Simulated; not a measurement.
# CuPd (Skaergaardite) (Pm-3m): a series of runs

One crystal, CuPd (Skaergaardite), is run at these levels: PBEsol+D3(BJ), PBEsol+D3(BJ)-ATM, PBEsol+D4; tasks: relaxation of cell and atoms.

All numbers are computed with an electronic-structure code; they aren't measurements. Logs are shortened: lines on timing, memory, paths and dates and some standing lists are left out, and cuts for length are marked.

**1. The crystal as given**

It takes space group Pm-3m (No. 221, cubic). Conventional cell: a = 2.988 Å, b = 2.988 Å, c = 2.988 Å, α = 90.00°, β = 90.00°, γ = 90.00°. Pd (site symmetry m-3m) has 8 Cu at 2.59 Å as nearest neighbours. Around Cu (site symmetry m-3m) lie 8 Pd at 2.59 Å.

**2. Relaxation of cell and atoms, PBEsol+D3(BJ)**

Contents of input.yaml:

```yaml
crystal:
  lattice:
    - [2.988, 0.0, 0.0]
    - [0.0, 2.988, 0.0]
    - [0.0, 0.0, 2.988]
  atoms:
    - { symbol: Pd, position: [0.5, 0.5, 0.5] }
    - { symbol: Cu, position: [0.0, 0.0, 0.0] }
hamiltonian:
  xc: pbesol
  pseudopotentials: { kind: paw }
  dispersion: d3bj
kpoints:
  mp_grid: { grid: [9, 9, 9] }
scf:
  occupations: { method: fermi_dirac, width: 0.05 }
output:
  forces: true
  stress: true
  eigenvalues: true
relax:
  f_tol: 0.01
  max_steps: 40
  cell: { stress_tol: 0.05 }
```

Potentials or basis: built-in PAW.

On the command line:

```bash
$ dft run input.yaml --threads 2 --pin off --max-ram 5632MiB --backend cpu --events-out ev --progress --plain --runs-dir out
```

The log of the run:

```text
Warning: RAYON_NUM_THREADS=2 ignored (pool sized by the plan → 2); use --threads N
Engine: dft, x86_64-unknown-linux-gnu
Pseudopotentials: kind: paw
Pseudopotential: Pd, paw, valence charge 18, recommended cutoff 420 eV (normal), Pd.paw
Pseudopotential: Cu, paw, valence charge 19, recommended cutoff 420 eV (normal), Cu.paw
Functional definition: PBEsol
  exchange = pbesol_x
  correlation = pbesol_c
Crystal: 2 atoms, lattice volume = 26.677 Å³
Basis set: ecut = 420 eV, 485 PW (Γ), exchange–correlation on 40×40×40 points (8 copies of the dense FFT grid, shifted against one another)
Bands: 23, of which v1, the nominal top of the filled ones, is band 19 counted from 1 (18 counted from 0)
Symmetry: 48 space group operations
Space group: Pm-3m (ITA 221), of the structure as read, at distance tolerance 3.0e-5 Å
k-points: 35 of 729
Non-local potential: Pd, projectors of the file, l = 0: 2, l = 1: 2, l = 2: 2, l = 3: 1
Non-local potential: Cu, projectors of the file, l = 0: 3, l = 1: 2, l = 2: 3, l = 3: 1
PAW form: soft (Blöchl's): semilocal exchange-correlation on the pseudo side does not see the compensation charge
PAW frozen core: Pd, regenerated for the run's functional, and the local potential with it (the file was generated under x = pbe(κ = 0.804, μ = 0.2195149727645171), c = pbe(β = 0.06672455060314922))
PAW frozen core: Cu, regenerated for the run's functional, and the local potential with it (the file was generated under x = pbe(κ = 0.804, μ = 0.2195149727645171), c = pbe(β = 0.06672455060314922))
PAW one-centre angular grid: Pd, 590 points (default); XC on 64 Gauss nodes
PAW one-centre angular grid: Cu, 590 points (default); XC on 64 Gauss nodes
Initial density: superposition of atomic densities (neutral atoms: chi_scale 0, normalization atom), corrected by the library's trained network
Initial wavefunctions: pseudopotential atomic-orbital guess
Functional: x = pbesol(κ = 0.804, μ = 0.12345679012345678), c = pbesol(β = 0.046)
SCF iter   1: F=—  HF=-13496.770097 eV  |F-HF|=—  |Δ(HF+E_count)|=         —  Δρ=1.53e-2  dr2=3.70e-2  ethr=1.77e-3  ⟨swp⟩=5.9  Hψ=3293  notcnv=0
preconditioner: auto → none  [metal: Δε(μ)=0.020 eV  Ē_g=10.567 eV  σ=0.050 eV  W_gap=0.10  n_scr=6 (ndim 8)  ℏωp=32.9 eV  f_vac=0.000  D(μ)=1.71/eV (n_scr^D=18)  sad-step TF]
SCF iter   2: F=—  HF=-13496.763357 eV  |F-HF|=—  |Δ(HF+E_count)|=   6.74e-3  Δρ=4.83e-3  dr2=5.35e-3  ethr=1.00e-4  ⟨swp⟩=2.3  Hψ=1525  notcnv=0  defer=7
SCF iter   3: F=—  HF=-13496.762181 eV  |F-HF|=—  |Δ(HF+E_count)|=   1.18e-3  Δρ=1.01e-3  dr2=1.27e-4  ethr=1.44e-5  ⟨swp⟩=2.4  Hψ=1253  notcnv=0  defer=7
SCF iter   4: F=—  HF=-13496.762148 eV  |F-HF|=—  |Δ(HF+E_count)|=   3.32e-5  Δρ=2.06e-4  dr2=1.02e-5  ethr=3.44e-7  ⟨swp⟩=1.7  Hψ=970  notcnv=0  defer=7
SCF iter   5: F=—  HF=-13496.762088 eV  |F-HF|=—  |Δ(HF+E_count)|=   6.06e-5  Δρ=2.82e-5  dr2=1.45e-7  ethr=2.77e-8  ⟨swp⟩=2.4  Hψ=1114  notcnv=0  defer=7
SCF iter   6: F=-13496.762088 eV  HF=-13496.762088 eV  |F-HF|=4.86e-10  |Δ(HF+E_count)|=   3.00e-8  Δρ=1.78e-6  dr2=5.17e-10  ethr=2.70e-10  ⟨swp⟩=5.2  Hψ=3099  notcnv=0
SCF 1 converged in 6 iterations: F = -13496.762088 eV  dr2 = 5.17e-10
relax step   1: F+E_penalty+E_count = -13496.76208773 eV  Δ(F+E_penalty+E_count) = +0.000e0 eV  max|allowed force component| = 1.334e-29 eV/Å  Δτ_max = 0.0000 Å  P = -11.420 GPa  Ω = 26.677 Å³  (6 SCF iters, dr2 threshold 1.00e-7 eV, accepted)
Crystal: 2 atoms, lattice volume = 24.942 Å³
Basis set: ecut = 420 eV, 461 PW (Γ), exchange–correlation on 40×40×40 points (8 copies of the dense FFT grid, shifted against one another)
Initial density: handed on by an earlier stage of this run
Initial wavefunctions: those handed on with the density
iter 1 solved again at ethr=9.98e-5 eV; its pass at ethr=3.10e-3 eV (dr2=3.69e-2 eV) is discarded
SCF iter   1: F=—  HF=-13496.835762 eV  |F-HF|=—  |Δ(HF+E_count)|=         —  Δρ=1.29e-2  dr2=3.73e-2  ethr=9.98e-5  ⟨swp⟩=1.6  Hψ=4069  notcnv=0
preconditioner: auto → none  [metal: Δε(μ)=0.044 eV  Ē_g=11.189 eV  σ=0.050 eV  W_gap=0.22  n_scr=6 (ndim 8)  ℏωp=34.1 eV  f_vac=0.000  D(μ)=1.80/eV (n_scr^D=18)]
SCF iter   2: F=—  HF=-13496.827364 eV  |F-HF|=—  |Δ(HF+E_count)|=   8.40e-3  Δρ=3.17e-3  dr2=2.50e-3  ethr=9.98e-5  ⟨swp⟩=2.0  Hψ=1253  notcnv=0
SCF iter   3: F=—  HF=-13496.826711 eV  |F-HF|=—  |Δ(HF+E_count)|=   6.54e-4  Δρ=1.10e-3  dr2=2.21e-4  ethr=6.77e-6  ⟨swp⟩=1.7  Hψ=965  notcnv=0
SCF iter   4: F=—  HF=-13496.826654 eV  |F-HF|=—  |Δ(HF+E_count)|=   5.67e-5  Δρ=1.87e-4  dr2=7.62e-6  ethr=5.98e-7  ⟨swp⟩=2.7  Hψ=1282  notcnv=0
SCF iter   5: F=—  HF=-13496.826649 eV  |F-HF|=—  |Δ(HF+E_count)|=   4.87e-6  Δρ=3.51e-5  dr2=9.14e-8  ethr=2.06e-8  ⟨swp⟩=1.6  Hψ=970  notcnv=0
SCF iter   6: F=-13496.826649 eV  HF=-13496.826649 eV  |F-HF|=6.93e-10  |Δ(HF+E_count)|=   3.18e-8  Δρ=3.43e-6  dr2=7.87e-10  ethr=2.47e-10  ⟨swp⟩=2.3  Hψ=2815  notcnv=0
SCF 2 converged in 6 iterations: F = -13496.826649 eV  dr2 = 7.87e-10
relax step   2: F+E_penalty+E_count = -13496.82664905 eV  Δ(F+E_penalty+E_count) = -6.456e-2 eV  max|allowed force component| = 8.283e-30 eV/Å  Δτ_max = 0.0000 Å  P = +0.520 GPa  Ω = 24.942 Å³  energy of the carried Pulay correction = +8.899e-4 eV  (6 SCF iters, dr2 threshold 2.00e-7 eV, accepted)
Crystal: 2 atoms, lattice volume = 25.013 Å³
iter 1 solved again at ethr=1.43e-7 eV; its pass at ethr=3.10e-3 eV (dr2=5.28e-5 eV) is discarded
SCF iter   1: F=—  HF=-13496.826730 eV  |F-HF|=—  |Δ(HF+E_count)|=         —  Δρ=5.23e-4  dr2=6.09e-5  ethr=1.43e-7  ⟨swp⟩=2.2  Hψ=3849  notcnv=0
preconditioner: auto → none  [metal: Δε(μ)=0.018 eV  Ē_g=11.216 eV  σ=0.050 eV  W_gap=0.09  n_scr=6 (ndim 8)  ℏωp=34.0 eV  f_vac=0.000  D(μ)=1.62/eV (n_scr^D=18)]
SCF iter   2: F=—  HF=-13496.826711 eV  |F-HF|=—  |Δ(HF+E_count)|=   1.97e-5  Δρ=1.30e-4  dr2=3.78e-6  ethr=1.43e-7  ⟨swp⟩=2.3  Hψ=1067  notcnv=0
SCF iter   3: F=—  HF=-13496.826710 eV  |F-HF|=—  |Δ(HF+E_count)|=   1.05e-6  Δρ=4.86e-5  dr2=4.44e-7  ethr=1.02e-8  ⟨swp⟩=2.2  Hψ=1178  notcnv=0
iter 4 did not close the SCF: its close was put off for the readings that it lacked (scf_convergence_deferred on its scf_iter line)
SCF iter   4: F=-13496.826710 eV  HF=-13496.826710 eV  |F-HF|=1.19e-8  |Δ(HF+E_count)|=   1.08e-7  Δρ=1.00e-5  dr2=1.96e-8  ethr=1.20e-9  ⟨swp⟩=2.7  Hψ=1407  notcnv=0
iter 5 did not close the SCF: its close was put off for the readings that it lacked (scf_convergence_deferred on its scf_iter line)
SCF iter   5: F=-13496.826710 eV  HF=-13496.826710 eV  |F-HF|=1.56e-10  |Δ(HF+E_count)|=  3.47e-10  Δρ=1.72e-6  dr2=3.43e-10  ethr=5.29e-11  ⟨swp⟩=1.6  Hψ=962  notcnv=0
SCF iter   6: F=-13496.826710 eV  HF=-13496.826710 eV  |F-HF|=7.28e-12  |Δ(HF+E_count)|=  1.46e-11  Δρ=1.29e-7  dr2=1.85e-12  ethr=1.00e-12  ⟨swp⟩=1.3  Hψ=2357  notcnv=0
SCF 3 converged in 6 iterations: F = -13496.826710 eV  dr2 = 1.85e-12
relax step   3: F+E_penalty+E_count = -13496.82670962 eV  Δ(F+E_penalty+E_count) = -6.057e-5 eV  max|allowed force component| = 1.709e-29 eV/Å  Δτ_max = 0.0000 Å  P = -0.075 GPa  Ω = 25.013 Å³  energy of the carried Pulay correction = +8.524e-4 eV  (6 SCF iters, dr2 threshold 2.00e-7 eV, accepted)
Crystal: 2 atoms, lattice volume = 25.004 Å³
iter 1 solved again at ethr=2.28e-9 eV; its pass at ethr=3.10e-3 eV (dr2=8.45e-7 eV) is discarded
SCF iter   1: F=—  HF=-13496.826722 eV  |F-HF|=—  |Δ(HF+E_count)|=         —  Δρ=6.57e-5  dr2=9.69e-7  ethr=2.28e-9  ⟨swp⟩=2.2  Hψ=3827  notcnv=0
preconditioner: auto → none  [metal: Δε(μ)=0.019 eV  Ē_g=11.217 eV  σ=0.050 eV  W_gap=0.10  n_scr=6 (ndim 8)  ℏωp=34.0 eV  f_vac=0.000  D(μ)=1.62/eV (n_scr^D=18)]
SCF iter   2: F=—  HF=-13496.826716 eV  |F-HF|=—  |Δ(HF+E_count)|=   5.55e-6  Δρ=1.61e-5  dr2=5.77e-8  ethr=2.28e-9  ⟨swp⟩=2.3  Hψ=1066  notcnv=0
iter 3 did not close the SCF: its close was put off for the readings that it lacked (scf_convergence_deferred on its scf_iter line)
SCF iter   3: F=-13496.826716 eV  HF=-13496.826716 eV  |F-HF|=4.17e-9  |Δ(HF+E_count)|=   1.61e-8  Δρ=6.03e-6  dr2=6.89e-9  ethr=1.56e-10  ⟨swp⟩=2.2  Hψ=1177  notcnv=0
iter 4 did not close the SCF: its close was put off for the readings that it lacked (scf_convergence_deferred on its scf_iter line)
SCF iter   4: F=-13496.826716 eV  HF=-13496.826716 eV  |F-HF|=1.98e-10  |Δ(HF+E_count)|=   1.64e-9  Δρ=1.27e-6  dr2=3.11e-10  ethr=1.86e-11  ⟨swp⟩=2.7  Hψ=1368  notcnv=0
iter 5 did not close the SCF: its close was put off for the readings that it lacked (scf_convergence_deferred on its scf_iter line)
SCF iter   5: F=-13496.826716 eV  HF=-13496.826716 eV  |F-HF|=0.00e0  |Δ(HF+E_count)|=  1.27e-11  Δρ=2.07e-7  dr2=4.91e-12  ethr=1.00e-12  ⟨swp⟩=1.2  Hψ=860  notcnv=0
SCF iter   6: F=-13496.826716 eV  HF=-13496.826716 eV  |F-HF|=0.00e0  |Δ(HF+E_count)|=  1.82e-12  Δρ=1.83e-8  dr2=3.68e-14  ethr=1.00e-12  ⟨swp⟩=1.7  Hψ=1827  notcnv=0
SCF 4 converged in 6 iterations: F = -13496.826716 eV  dr2 = 3.68e-14
relax step   4: F+E_penalty+E_count = -13496.82671642 eV  Δ(F+E_penalty+E_count) = -6.793e-6 eV  max|allowed force component| = 4.470e-30 eV/Å  Δτ_max = 0.0000 Å  P = -0.000 GPa  Ω = 25.004 Å³  energy of the carried Pulay correction = +8.571e-4 eV  (6 SCF iters, dr2 threshold 1.39e-8 eV, accepted)
Initial wavefunctions: pseudopotential atomic-orbital guess (no wavefunctions were taken with the density)
iter 1 solved again at ethr=1.25e-8 eV; its pass at ethr=3.10e-3 eV (dr2=4.63e-6 eV) is discarded
SCF iter   1: F=—  HF=-13496.825654 eV  |F-HF|=—  |Δ(HF+E_count)|=         —  Δρ=1.67e-4  dr2=1.09e-6  ethr=1.25e-8  ⟨swp⟩=3.4  Hψ=5580  notcnv=0
preconditioner: auto → none  [metal: Δε(μ)=0.019 eV  Ē_g=11.218 eV  σ=0.050 eV  W_gap=0.09  n_scr=6 (ndim 8)  ℏωp=34.0 eV  f_vac=0.000  D(μ)=1.62/eV (n_scr^D=18)]
SCF iter   2: F=—  HF=-13496.825655 eV  |F-HF|=—  |Δ(HF+E_count)|=   1.14e-6  Δρ=9.12e-5  dr2=6.61e-7  ethr=2.93e-9  ⟨swp⟩=2.0  Hψ=1390  notcnv=0
SCF iter   3: F=—  HF=-13496.825656 eV  |F-HF|=—  |Δ(HF+E_count)|=   1.86e-7  Δρ=3.18e-5  dr2=1.10e-7  ethr=1.79e-9  ⟨swp⟩=2.2  Hψ=1055  notcnv=0
SCF iter   4: F=—  HF=-13496.825655 eV  |F-HF|=—  |Δ(HF+E_count)|=   2.90e-8  Δρ=3.77e-6  dr2=1.04e-9  ethr=2.96e-10  ⟨swp⟩=2.2  Hψ=1264  notcnv=0
SCF iter   5: F=—  HF=-13496.825655 eV  |F-HF|=—  |Δ(HF+E_count)|=  6.93e-10  Δρ=8.58e-7  dr2=4.99e-11  ethr=2.81e-12  ⟨swp⟩=2.7  Hψ=1315  notcnv=0
SCF iter   6: F=-13496.825655 eV  HF=-13496.825655 eV  |F-HF|=0.00e0  |Δ(HF+E_count)|=  2.91e-11  Δρ=1.09e-7  dr2=1.91e-12  ethr=1.00e-12  ⟨swp⟩=5.0  Hψ=3345  notcnv=0
SCF 5 converged in 6 iterations: F = -13496.825655 eV  dr2 = 1.91e-12
relax step   5: F+E_penalty+E_count = -13496.82565548 eV  Δ(F+E_penalty+E_count) = +1.061e-3 eV  max|allowed force component| = 1.433e-29 eV/Å  Δτ_max = 0.0000 Å  P = +0.042 GPa  Ω = 25.004 Å³  stress off target by 4.21e-2 GPa  SCF on the basis re-selected at this cell (its energy is not comparable with the rows above)  (6 SCF iters)
basis re-selected at this cell: Δ(F+E_penalty+E_count) = +1.061e-3 eV, ΔP = +0.042 GPa vs the last step (what re-selecting the basis moved, of the pressure what is left beyond the Pulay correction that the steps carried, after the strain that the cell walked since its last selection, with what the two solves' SCF thresholds leave and, on support functions, any second-order correction that the steps lacked; it is no measure of the basis error at this ecutwfc). This SCF's stress stands 4.21e-2 GPa from its target on what of the cell is left free (relax.cell.stress_tol is 5.00e-2 GPa) and its largest allowed force component is 1.43e-29 eV/Å (relax.f_tol is 1.00e-2 eV/Å): within both
SCF converged after 6 iterations
Free energy (F): -13496.825655 eV
Harris-Foulkes:  -13496.825655 eV  (|F-HF|=0.00e0)
Internal energy: -13496.812116 eV  (E = F + TS)
E sigma→0 (E₀):  -13496.818886 eV
Entropy (-TS):   -0.013540 eV (-6.770 meV/atom)
Fermi energy:    19.391680 eV
--- Per-component energies (eV) ---
  E_band       = -438.586668
  E_kinetic    = 816.599478
  E_local      = -5679.165394  (includes V_loc(G=0)·N_el)
  E_nonlocal   = 612.051492
  E_hartree    = 2460.305299
  E_xc         = -257.898526
  E_vxc        = -328.157102  (∫ρ·V_xc dr)
  E_paw        = -5312.088093  (= ΣΔE_a)
  E_vpaw       = -780.526246  (= ΣTr[D̂ρ^β])
  E_aug_tail   = 0.000455  (compensation charges beyond the density's cutoff)
  E_ewald      = -6135.912575
  E_disp       = -1.212977  (pairwise vdW)
  E_core_change = 0.508726  (= ΣΔE_core)
  E_smearing   = -0.013540  (= −TS)
  E_closure    = 0.000000  (closes the sum)
  Σ components = -13496.825655   (vs F -13496.825655, Δ=0.00e0)
--- Forces (eV/Å), atoms counted from 1 ---
  atom   1  Pd    -0.00000000     0.00000000     0.00000000
  atom   2  Cu     0.00000000    -0.00000000     0.00000000
  max |Σ_I F_I| component: 3.02e-29 eV/Å
--- Stress (GPa, compression-positive) ---
        0.042055      -0.000000       0.000000
       -0.000000       0.042055      -0.000000
        0.000000      -0.000000       0.042055
  P = ⅓ Tr σ = 0.0421 GPa (0.421 kbar)
--- Band table (eV; the first three rows and the last of 35) ---
  k-point 0: bands = ["-92.1492", "-64.4840", "-49.6761", "-49.6761", "-49.6761", "-30.1910", "-30.1910", "-30.1910", "11.0675", "14.4026", "14.4026", "16.7368", "16.7368", "16.7368", "18.2098", "18.2098", "19.2857", "19.2857", "19.2857", "28.5446", "28.5446", "28.5446", "35.9980"]
  k-point 1: bands = ["-92.1491", "-64.4831", "-49.6773", "-49.6760", "-49.6760", "-30.2052", "-30.1900", "-30.1900", "11.3175", "14.5054", "14.5339", "16.7339", "16.7339", "16.8049", "18.1001", "18.2533", "19.0432", "19.0432", "19.2096", "27.2018", "29.0663", "29.0663", "35.7703"]
  k-point 2: bands = ["-92.1489", "-64.4807", "-49.6805", "-49.6757", "-49.6757", "-30.2410", "-30.1874", "-30.1874", "12.0324", "14.8018", "14.8641", "16.7428", "16.7428", "17.0005", "17.7850", "18.3727", "18.4781", "18.4781", "18.9938", "24.7192", "30.4583", "30.4583", "35.2188"]
  k-point 34: bands = ["-92.1474", "-64.4604", "-49.6851", "-49.6850", "-49.6850", "-30.2841", "-30.2841", "-30.2841", "15.0075", "15.1464", "15.1464", "16.5230", "16.5230", "16.5349", "18.0896", "18.0896", "19.1229", "19.1229", "25.5292", "26.4844", "27.2278", "27.2278", "29.7993"]
--- Relaxed structure (4 steps of the walk, 4 accepted, 1 SCFs on fresh bases) ---
  F+E_penalty+E_count = -13496.82565548 eV   max|allowed force component| = 1.433e-29 eV/Å   (the final SCF, on the basis selected at the relaxed cell)
  cell:  # Å, volume = 25.0040 Å³
    - [2.924175249923826, 1.2037062152420222e-33, -2.5679065925163143e-34]
    - [1.1395085504291146e-33, 2.924175249923826, 0.0]
    - [-2.5679065925163143e-34, 0.0, 2.924175249923826]
  atoms:
    - { symbol: Pd, position: [0.49999999999999994, 0.49999999999999994, 0.49999999999999994] }
    - { symbol: Cu, position: [-1.4099637728767096e-35, -1.5876771004349532e-47, 1.3428226408310214e-36] }
```

It took 2.5 s on 2 threads of Intel Xeon 6975P-C (Granite Rapids), shared host; peak memory 0.35 GiB.

What came out:

- Free energy: -13496.8257 eV
- Relaxed volume: 12.50 Å³/atom
- Relaxed cell: a = 2.924 Å, b = 2.924 Å, c = 2.924 Å, α = 90.00°, β = 90.00°, γ = 90.00°
- Space group after relaxing (to 0.05 Å): Pm-3m (No. 221)
- Energy gained by relaxing: 31.8 meV/atom
- Ionic steps: 5
- Pressure after relaxing: 0.0 GPa
- Band gap on the k mesh: none (metal or under the smearing width)

The path:
| step | energy change (eV) | largest force (eV/Å) | volume (Å³) |
| --- | --- | --- | --- |
| 1 | 0.0000 | 0.0000 | 26.68 |
| 2 | -0.0646 | 0.0000 | 24.94 |
| 3 | -0.0646 | 0.0000 | 25.01 |
| 4 | -0.0646 | 0.0000 | 25.00 |
| 5 | -0.0636 | 0.0000 | 25.00 |

Final structure:
```cif
data_structure
_symmetry_space_group_name_H-M 'P 1'
_symmetry_Int_Tables_number 1
_cell_length_a 2.9242
_cell_length_b 2.9242
_cell_length_c 2.9242
_cell_angle_alpha 90.000
_cell_angle_beta 90.000
_cell_angle_gamma 90.000
_cell_volume 25.00
loop_
_atom_site_label
_atom_site_type_symbol
_atom_site_fract_x
_atom_site_fract_y
_atom_site_fract_z
_atom_site_occupancy
Pd1 Pd 0.50000 0.50000 0.50000 1
Cu1 Cu 0.00000 0.00000 0.00000 1
```

Caveat: the plane-wave basis is chosen anew once the cell has moved, so the energies of steps on either side of that aren't comparable; pairwise dispersion overbinds metals, which lowers pressure and volume; the PAW data sets come from PBE, with cores solved anew for the run's functional, which leaves a small shift of forces and pressure.

**3. Relaxation of cell and atoms, PBEsol+D3(BJ)-ATM**

input.yaml: that of step 2 with these lines changed.

```diff
@@ -11,3 +11,3 @@
   pseudopotentials: { kind: paw }
-  dispersion: d3bj
+  dispersion: d3bjatm
 kpoints:
```

Potentials or basis: built-in PAW.

On the command line:

```bash
$ dft run input.yaml --threads 2 --pin off --max-ram 5632MiB --backend cpu --events-out ev --progress --plain --runs-dir out
```

Run time: 2.6 s. Hardware: 2 threads of Intel Xeon 6975P-C (Granite Rapids), shared host; peak memory 0.35 GiB.

The run converged. Its results:

| Quantity | Value |
| --- | --- |
| Free energy | -13496.6307 eV |
| Relaxed volume | 12.66 Å³/atom |
| Relaxed cell | a = 2.936 Å, b = 2.936 Å, c = 2.936 Å, α = 90.00°, β = 90.00°, γ = 90.00° |
| Space group after relaxing (to 0.05 Å) | Pm-3m (No. 221) |
| Energy gained by relaxing | 20.8 meV/atom |
| Ionic steps | 4 |
| Pressure after relaxing | 0.0 GPa |
| Band gap on the k mesh | none (metal or under the smearing width) |

Step by step:
| step | energy change (eV) | largest force (eV/Å) | volume (Å³) |
| --- | --- | --- | --- |
| 1 | 0.0000 | 0.0000 | 26.68 |
| 2 | -0.0425 | 0.0000 | 25.26 |
| 3 | -0.0425 | 0.0000 | 25.32 |
| 4 | -0.0417 | 0.0000 | 25.32 |

Final structure:
```
CELL_PARAMETERS angstrom
2.93638 0.00000 0.00000
0.00000 2.93638 0.00000
0.00000 0.00000 2.93638
ATOMIC_POSITIONS crystal
Pd 0.50000 0.50000 0.50000
Cu 0.00000 0.00000 0.00000
```

Levels at points of the mesh, in eV from the Fermi level:
```
           k point  band 17  band 18  band 19  band 20  band 21  band 22
(0.00, 0.00, 0.00)    -0.11    -0.11    -0.11     9.10     9.10     9.10
```

Caveat: the plane-wave basis is chosen anew once the cell has moved, so the energies of steps on either side of that aren't comparable; pairwise dispersion overbinds metals, which lowers pressure and volume; the PAW data sets come from PBE, with cores solved anew for the run's functional, which leaves a small shift of forces and pressure.

[end of part 1 of 2]
